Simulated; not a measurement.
# Polymorphs of CsI4

Computed with DFT PBE, scalar-relativistic, plane waves, PAW. Settings: cutoff 420 eV, Γ-centred meshes spaced at most about 0.3 Å⁻¹, and about 0.25 Å⁻¹ or finer for metals (2π included), Gaussian smearing. No spin polarisation.

Energies over the elements count from the elements' standard structures at the same level, with no fitted energy shifts.

These are static total energies at zero pressure. Larger cells and other orderings weren't all tried, so the list isn't exhaustive. No dispersion correction is applied, so the spacing and binding between layers, chains or molecules are poorly described (I4/mmm), and this can change margins and order among such cells. These runs have no spin–orbit coupling, which can matter for I. Kohn–Sham gaps at this level usually fall short of measured ones. The missing spin–orbit coupling can work the other way here. In I4/mmm, F-43m, Im-3m an odd number of electrons in the primitive cell allows no gap without spin; a larger cell or a magnetic state could open one. A magnetic state wasn't ruled out in cells without spin, among them I4/mmm, F-43m, Im-3m. The reference form of I is held partly by dispersion forces, which this level lacks.

Invented guesses and database cells were relaxed alike, and ends that match in structure were merged. ΔE counts from the first row. Coordination counts I atoms around Cs (those within 1.25 times the shortest such distance or 1.15 times the sum of covalent radii, 1.27 where that leaves under three). The ends were matched against large subsets of the Crystallography Open Database and the Materials Project, so a missing match doesn't prove that a structure is unreported.

| # | reached from | type and space group | atoms | Å³/atom | coordination | ΔE (meV/atom) | gap on mesh (eV) | in databases |
| --- | --- | --- | --- | --- | --- | --- | --- | --- |
| 1 | a Materials Project cell | P2_1/c (No. 14) | 20 | 53.2 | Cs 11 | 0 | 1.79 | Materials Project |
| 2 | NaGa4 type (I4/mmm) | I4/mmm (No. 139) | 5 | 48.0 | Cs 8 | 253 | 0.00 | no match |
| 3 | random cell | F-43m (No. 216) | 5 | 53.0 | Cs 12 | 325 | 0.00 | no match |
| 4 | GeF4 type (I-43m), changed on relaxing | Im-3m (No. 229) | 5 | 59.8 | Cs 8 | 579 | 0.00 | no match |

The lowest: Space group P2_1/c (No. 14), monoclinic, a = 10.684 Å, b = 9.201 Å, c = 11.713 Å, β = 112.3°. Cs is surrounded by 11 I at 3.96–4.70 Å; I on its first site has 1 I at 3.01 Å, 1 I at 3.35 Å, 1 I at 4.08 Å and 3 Cs at 4.16–4.31 Å; I on its second site has 1 I at 2.83 Å, 1 I at 3.35 Å, 2 Cs at 4.17–4.21 Å, 2 I at 4.29–4.40 Å, 1 Cs at 4.48 Å and 1 I at 4.61 Å; I on its third site has 2 I at 2.90–3.01 Å, 1 Cs at 4.10 Å, 2 I at 4.18–4.29 Å, 1 Cs at 4.70 Å and 4 I at 4.71–4.88 Å; around I on its fourth site lie 1 I at 2.90 Å and 3 Cs at 3.96–4.04 Å. Its energy over the elements is −0.686 eV/atom. Whether it is stable depends on the other phases of the system, which aren't compared here. Materials Project cells can be hypothetical, and an observed structure of this formula, if there is one, may be missing.

```
CELL_PARAMETERS angstrom
10.68354 0.00000 0.00000
0.00000 9.20135 0.00000
-4.45340 0.00000 10.83320
ATOMIC_POSITIONS crystal
Cs 0.26815 0.12044 0.19524
Cs 0.73185 0.62044 0.30476
Cs 0.26815 0.37956 0.69524
Cs 0.73185 0.87956 0.80476
I 0.65798 0.03145 0.44517
I 0.45680 0.64241 0.51332
I 0.13171 0.79797 0.61069
I 0.34202 0.53145 0.05483
I 0.05937 0.11529 0.83391
I 0.94063 0.88471 0.16609
I 0.34202 0.96855 0.55483
I 0.13171 0.70203 0.11069
I 0.94063 0.61529 0.66609
I 0.54320 0.14241 0.98668
I 0.65798 0.46855 0.94517
I 0.54320 0.35759 0.48668
I 0.45680 0.85759 0.01332
I 0.86829 0.29796 0.88931
I 0.86829 0.20203 0.38931
I 0.05937 0.38471 0.33391
```

The second: Space group I4/mmm (No. 139), tetragonal, a = 4.896 Å, c = 20.032 Å. Around Cs lie 8 I at 3.81 Å; I on a site of symmetry 4mm is surrounded by 1 I at 3.19 Å and 4 Cs at 3.81 Å; around I on a site of symmetry -4m2 lie 4 I at 3.46 Å. Counting I atoms around Cs, the first has Cs 11 and the second has Cs 8. The first holds I–I units of three or more atoms (shortest 2.83 Å); in the second the shortest I–I distance is 3.19 Å, near bonding range too. Cells relaxed within their symmetry can be saddle points.

```cif
data_structure
_symmetry_space_group_name_H-M 'I4/mmm'
_symmetry_Int_Tables_number 139
_cell_length_a 4.8955
_cell_length_b 4.8955
_cell_length_c 20.0321
_cell_angle_alpha 90.000
_cell_angle_beta 90.000
_cell_angle_gamma 90.000
_cell_volume 480.09
loop_
_atom_site_label
_atom_site_type_symbol
_atom_site_symmetry_multiplicity
_atom_site_Wyckoff_symbol
_atom_site_fract_x
_atom_site_fract_y
_atom_site_fract_z
_atom_site_occupancy
Cs1 Cs 2 a 0.00000 0.00000 0.00000 1
I1 I 4 e 0.00000 0.00000 0.42046 1
I2 I 4 d 0.00000 0.50000 0.25000 1
```

Some structure types and database cells were kept out of the candidates from the start, so a known form may be missing.
